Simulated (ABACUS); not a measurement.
The system is CuO (Tenorite).

```
Cu O
1.0
     2.34185   -1.71130    0.00000
     2.34185    1.71130    0.00000
    -0.85003    0.00000    5.05787
Cu O
2 2
Direct
  0.50000 0.00000 0.50000
  0.00000 0.50000 0.00000
  0.41840 0.58160 0.75000
  0.58160 0.41840 0.25000
```

```yaml
Program: ABACUS 3.10.1
Task: single point
Functional: PBE
Potentials_or_basis: PseudoDojo NC SR 0.4.1 PBE standard
Cutoff: 1252 eV
Density_cutoff: 5007 eV
Basis: plane waves
k_mesh: 10 × 10 × 5
Occupations: fermi-dirac, width 0.05 eV
Spin: no spin polarisation
```

On this cell: largest force 0.280 eV/Å; band gap on the k mesh none (metal or under the smearing width).

The same run follows on a disturbed copy (atoms moved at random, drawn with an rms of 0.05 Å):

```
Cu O
1.0
     2.34185   -1.71130    0.00000
     2.34185    1.71130    0.00000
    -0.85003    0.00000    5.05787
Cu O
2 2
Direct
  0.50631 0.99109 0.50005
  0.99695 0.51187 0.00777
  0.41258 0.58217 0.75430
  0.57936 0.40935 0.25162
```

Problem. What does the disturbed cell give?

Solution. The energy (extrapolated to zero smearing) moves by +5.1 meV/atom; largest force 0.432 eV/Å; band gap on the k mesh none (metal or under the smearing width).

Forces in eV/Å, atoms in the order of the input:
```
Cu  -0.042  0.147  0.404
Cu  -0.190  0.013 -0.347
O    0.094 -0.404 -0.105
O    0.139  0.244  0.048
```

Caveats: the run has no spin polarisation; semilocal functionals often make such compounds metallic where correlation or magnetic order opens a gap, which also shifts bond lengths.

Cost: of two timed runs behind this (PBE single point; inputs of 4 atoms), the shorter took 51 s of wall time and the longer 1.7 min, on 4 MPI ranks of Intel Xeon Platinum 8488C (Sapphire Rapids). Launch command: `OMP_NUM_THREADS=1 mpirun -np 4 abacus > log`. The hosts were shared with other jobs.
